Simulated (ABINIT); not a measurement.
Crystal: MnSe.

```
Se Mn
1.0
     0.00000    2.73429    2.73429
     2.73429    0.00000    2.73429
     2.73429    2.73429    0.00000
Se Mn
1 1
Direct
  0.50000 0.50000 0.50000
  0.00000 0.00000 0.00000
```

The cell is a database's computed one.

Base run:

- Program: ABINIT 10.8.3 (patched build)
- Functional: PBEsol
- Potentials or basis: PseudoDojo NC SR PBEsol v0.4.1 standard
- Cutoff: 1143 eV
- k mesh: 6 × 6 × 6, with 4 shifts
- Occupations: fermi-dirac, width 0.05 eV
- Spin: collinear spin, ferromagnetic start
- Starting moments: [0.0, 4.0] μB

Its results: pressure -6.0 GPa; net moment 4.80 μB per cell; site moments Se +0.10; Mn +4.09 μB.

**Question.** The run is repeated on the same cell with these changes: k mesh from 6 × 6 × 6, with 4 shifts to 6 × 6 × 6. What comes out?

**Answer.** Pressure -7.2 GPa; net moment 4.67 μB per cell; site moments Se +0.07; Mn +4.02 μB.

Caveats: a cell with one magnetic atom can't hold antiferromagnetic order, which such compounds often take.

Run times: of two timed runs behind this (inputs of 2 atoms), the shorter needed 2.4 min of wall time and the longer 12 min, on one thread of Arm Neoverse V1. Among them: PBEsol single point, 2.4 min. The hosts were shared, so the times are rough.
